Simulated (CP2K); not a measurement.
Crystal: SiO2.

```
CELL_PARAMETERS angstrom
4.91656 0.00000 0.00000
-2.45828 4.25786 0.00000
0.00000 0.00000 5.43163
ATOMIC_POSITIONS crystal
Si 0.46880 0.00000 0.66667
Si 0.53120 0.53120 0.00000
Si 0.00000 0.46880 0.33333
O 0.73144 0.14454 0.45218
O 0.85546 0.58690 0.11885
O 0.41310 0.26856 0.78551
O 0.26856 0.41310 0.21449
O 0.58690 0.85546 0.88115
O 0.14454 0.73144 0.54782
```

The cell comes from a database or a generator and needn't be the stable form of this composition.

Base run:

```yaml
Program: CP2K 2026.2
Functional: PBE
Potentials_or_basis: POTENTIAL_UZH Si GTH-PBE-q4, O GTH-PBE-q6; DZVP-MOLOPT-PBE-GTH basis
Density_cutoff: 11565 eV
k_mesh: 5 × 5 × 4
Occupations: fermi-dirac, width 0.05 eV
Spin: no spin polarisation
```

Its results: band gap on the k mesh 6.53 eV, indirect (least direct gap 6.83 eV); pressure 5.5 GPa; largest force 0.360 eV/Å.

Task: The run is repeated on the same cell with these changes: functional from PBE to BLYP. What comes out?

Result: Band gap on the k mesh 6.63 eV, indirect (least direct gap 6.93 eV); pressure 6.6 GPa; largest force 0.256 eV/Å.

BLYP binds less tightly than PBE, so the same cell stands under more pressure.

Caveats: an odd mesh through Γ misses points on the zone boundary, where band edges often lie; the basis of atomic orbitals isn't converged, which shifts pressures, moduli and gaps; the potentials were made for another functional, which shifts forces and pressure (some runs).

Wall time of the runs with 9 atoms in the input: PBE single point, 1.9 min; BLYP single point, 2.2 min. They ran on one thread of Intel Xeon 6975P-C (Granite Rapids). Launch command: `OMP_NUM_THREADS=1 cp2k.psmp -i sio2_scf.inp -o sio2_scf.out`. The times give a sense of scale, and aren't a controlled comparison. The hosts were shared, so the times are rough.
